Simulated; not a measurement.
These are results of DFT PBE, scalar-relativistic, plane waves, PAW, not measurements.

Cutoff 420 eV; k points 12×12×8 on the computed 3-atom cell (Γ-centred); Gaussian smearing, width 0.10 eV; no spin polarisation.

```yaml
crystal:
  lattice:
    - [3.43379, -1.97565, -0.08281]
    - [3.43379, 1.97565, -0.08281]
    - [-0.34132, 0.00000, 6.16746]
  atoms:
    - { symbol: Bi, position: [0.31583, 0.31583, 0.69248] }
    - { symbol: Bi, position: [0.68417, 0.68417, 0.30752] }
    - { symbol: Pd, position: [0.00000, 0.00000, 0.00000] }
```

Question: Is this geometry at equilibrium? Which atom feels the largest force?

Answer: It isn't. Atom 1 (Bi) feels (0.23, 0.00, 1.31) eV/Å, 1.330 eV/Å in size, and symmetry-related atoms feel the same size.

Question: Give all forces and the stress.

Answer:
```tsv
atom	Fx	Fy	Fz
Bi1	0.229	0.000	1.310
Bi2	-0.229	0.000	-1.310
Pd3	0.000	0.000	0.000
```
Stress (GPa, compression positive):
```
-4.93  0.00  2.16
 0.00 -2.03  0.00
 2.16  0.00 -3.16
```

Spin–orbit coupling is left out, which can shift energies with elements as heavy as these.

Run time: the PBE single point behind this (3 atoms in its input) took 34 s on one thread (processor not recorded). The command was `dft run input.yaml --threads 1 --pin off --max-ram 1331MiB --backend cpu --events-out ev --progress --plain --runs-dir out`. The program was a development build.
